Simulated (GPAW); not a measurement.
Runs of GPAW 26.7.0 on ZrB2. Symmetry: P6/mmm, No. 191, hexagonal system. Conventional cell: a = 3.170 Å, b = 3.170 Å, c = 3.533 Å, α = 90.00°, β = 90.00°, γ = 120.00°. Around Zr (site symmetry 6/mmm) lie 12 B at 2.54 Å. Around B (site symmetry -6m2) lie 3 B at 1.83 Å. 

```tsv
task	level	potentials or basis	spin	cell	band path	band points	optimizer	fmax	max steps	gap on the mesh (eV)	pressure (GPa)	relaxed volume (Å³/atom)
relaxation of cell and atoms	LDA	the program's PAW data sets (release 1.2.1) made for this functional, pw	off	relaxed	-	-	FIRE	0.02 eV/Å	40	none	0.1	(a)
relaxation of cell and atoms	r2SCAN+D4	GPAW PAW data sets (gpaw-data 1.2.1), pw	off	relaxed	-	-	FIRE	0.01 eV/Å	40	none	0.1	10.18
band structure	revPBE	the program's PAW data sets (release 1.2.1) made for this functional, pw	SOC, no magnetisation	as given	GMKGALHA,LM,KH	100	-	-	-	-	2.9	-
relaxation of cell and atoms	PBEsol+D3	PAW data sets generated in the run's folder for this functional, pw	off	relaxed	-	-	BFGS	0.02 eV/Å	60	none	-0.1	9.90
relaxation of cell and atoms	PBEsol	PAW data sets generated in the run's folder for this functional, pw	off	relaxed to 1 GPa	-	-	FIRE	0.01 eV/Å	40	none	1.0	-
```

Alike in all rows: k mesh 7 × 7 × 5; cutoff (eV) 800; smearing fermi-dirac 0.05 eV.

Task: Fill in the values left out.

Result: (a) 9.84.

Caveats: the real-space grid changes only in steps as the cell moves (some runs); pairwise dispersion overbinds metals, which lowers pressure and volume (some runs); the PAW data sets were made with another functional, which shifts forces and pressure a little (some runs); spin-orbit coupling was added after a scalar SCF, so levels and gaps hold it while energy, forces, pressure and moments don't (some runs); this program's spin-orbit splittings come out too wide for heavy elements (some runs).

A k mesh can miss the band edges, and rows without SOC leave out spin-orbit coupling on Zr.

A gap of «none» marks a metal or a gap under the smearing width.

Wall time of the runs with 3 atoms in the input: revPBE band structure, 59 s; PBEsol+D3 cell relaxation, 80 s; LDA cell relaxation, 2.5 min; PBEsol cell relaxation, 4.5 min; r2SCAN+D4 cell relaxation, 21 min. They ran on one thread of Arm Neoverse V1. The times give a sense of scale, and aren't a controlled comparison. The hosts were shared with other jobs.
